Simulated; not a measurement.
# Energy ranking of FeGe₂ structures

Level of theory: DFT PBE, scalar-relativistic, plane waves, PAW. All cells share a 420 eV cutoff and Γ-centred k meshes spaced at most 0.3 Å⁻¹ (0.19 for metals, 2π included).

These are static lattice energies at zero pressure. Only the structures computed here compete, so a lower one can exist. The k mesh leaves about 4 meV/atom of noise in metals. Magnetic atoms first started from parallel or listed moments, and other orders weren't tried. The functional can misorder magnetic and non-magnetic phases.

```json
{"#": "1", "started from": "database cell", "space group": "I4/mcm (No. 140)", "atoms": "6", "V (Å³/atom)": "14.4", "ΔE (meV/atom)": "0", "gap on mesh (eV)": "0.00", "net m per atom / largest site m (μB)": "0.41 / 1.34"}
{"#": "2", "started from": "Cu2Sb type, changed", "space group": "P4/nmm (No. 129)", "atoms": "6", "V (Å³/atom)": "14.6", "ΔE (meV/atom)": "195", "gap on mesh (eV)": "0.00", "net m per atom / largest site m (μB)": "0.18 / 0.60"}
{"#": "3", "started from": "CaC2 type", "space group": "I4/mmm (No. 139)", "atoms": "3", "V (Å³/atom)": "14.7", "ΔE (meV/atom)": "210", "gap on mesh (eV)": "0.00", "net m per atom / largest site m (μB)": "0.64 / 2.02"}
```

The lowest structure: Space group I4/mcm (No. 140), tetragonal, a = 5.911 Å, c = 4.941 Å. Around Ge lie 4 Fe at 2.55 Å, 1 Ge at 2.61 Å, 2 Ge at 2.93 Å and 8 Ge at 3.08–3.16 Å; Fe is coordinated by 2 Fe at 2.47 Å and 8 Ge at 2.55 Å. Its energy against the elements is -0.06 eV/atom. The zero of energy is the lowest elemental structures computed at the same level; no fitted shifts are applied.

```xyz
6
Lattice="-2.9556 2.9556 2.4707 2.9556 -2.9556 2.4707 2.9556 2.9556 -2.4707" Properties=species:S:1:pos:R:3 pbc="T T T"
Ge    3.8788    0.9233    0.0000
Ge    0.9233    2.0323    0.0000
Ge    2.0323    0.9233    2.4707
Ge   -0.9233    2.0323    2.4707
Fe    0.0000    0.0000    3.7060
Fe    0.0000    0.0000    1.2353
```

The second: Space group P4/nmm (No. 129), tetragonal, a = 3.565 Å, c = 6.872 Å. Around Ge on Wyckoff site a (2 atoms of the primitive cell) lie 4 Fe at 2.44 Å and 4 Ge at 2.52 Å; Ge on Wyckoff site c (2 atoms of the primitive cell) has 1 Fe at 2.52 Å, 4 Fe at 2.72 Å, 4 Ge at 2.94 Å and 4 Ge at 3.22 Å (next Ge at 3.56 Å); Fe is coordinated by 5 Ge at 2.44–2.52 Å and 4 Ge at 2.72 Å.

Time and hardware: 8 of the runs behind this took 1.4 s to 8.1 min of wall time each (median 92 s), on 1 to 2 threads of various Arm Neoverse and Intel Xeon processors (where recorded). Launch command of the longest: `dft run input.yaml --threads 1 --pin off --max-ram 2560MiB --backend cpu --events-out ev --progress --plain --runs-dir out`. Some hosts were shared with other jobs. The program was a development build.
